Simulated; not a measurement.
# AlGaP₂: the gap under strain, fitted and tested

Plane-wave DFT, PBE, scalar-relativistic PAW potentials, cutoff 420 eV, no spin-orbit coupling; no spin polarisation. AlGaP₂ in space group P-4m2, a structure that wasn't matched to a measured phase. Uniaxial strain along c; a, b and atoms relaxed (conventional cell); Kohn–Sham gaps sought over the whole zone.

```csv
strain (%),space group,gap (eV)
-4.5,P-4m2,1.255
-3.0,P-4m2,1.405
-1.5,P-4m2,1.555
+0.0,P-4m2,1.632
+1.5,P-4m2,1.555
+3.0,P-4m2,?
+4.5,P-4m2,1.396
```

Q: Fit the given gaps and predict the missing one.

A: Next to zero the slopes are +51 meV per % on the compressed side and -51 on the stretched side. The slope drops near zero while the symmetry stays the same, the mark of two bands or valleys crossing at an edge, so only the side of the missing row is fitted, by a line: E_g = 1.633 -0.0525 ε eV (ε in %; scatter 1 meV). At +3.0 % this gives 1.476 eV; the run gave 1.476 eV, 0 meV away. The fit holds.

Cost: about 5.6 core-minutes for the runs cited, on Intel Xeon Platinum 8259CL (Skylake/Cascade Lake) (shared hosts).